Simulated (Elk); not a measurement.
The system is BaF2 (Frankdicksonite).

```xyz
3
Lattice="0.0000 3.1000 3.1000 3.1000 0.0000 3.1000 3.1000 3.1000 0.0000" Properties=species:S:1:pos:R:3 pbc="T T T"
Ba    0.0000    0.0000    0.0000
F     4.6501    4.6501    4.6501
F     1.5500    1.5500    1.5500
```

Base run:

- Program: Elk 11.2.3 (patched build)
- Functional: LDA
- Potentials or basis: APW+lo
- rgkmax: 8
- k mesh: 8 × 8 × 8
- Occupations: fermi-dirac, width 0.05 eV
- Spin: spin-orbit coupling, no magnetisation

Its results: band gap on the k mesh 6.42 eV, indirect (least direct gap 6.50 eV).

**Question.** The run is repeated on the same cell with these changes: functional from LDA to PBE. What comes out?

**Answer.** Band gap on the k mesh 6.81 eV, indirect (least direct gap 6.88 eV).

Caveats: spin-orbit coupling enters by a second variation, which tends to give splittings of heavy p shells too low and no reliable volumes.

Run times: of two timed runs behind this (inputs of 3 atoms), the shorter took 2 min of wall time and the longer 5 min, on 4 threads of Intel Xeon 6975P-C (Granite Rapids) or Intel Xeon Platinum 8488C (Sapphire Rapids). The hosts were shared with other jobs, which can slow a run.
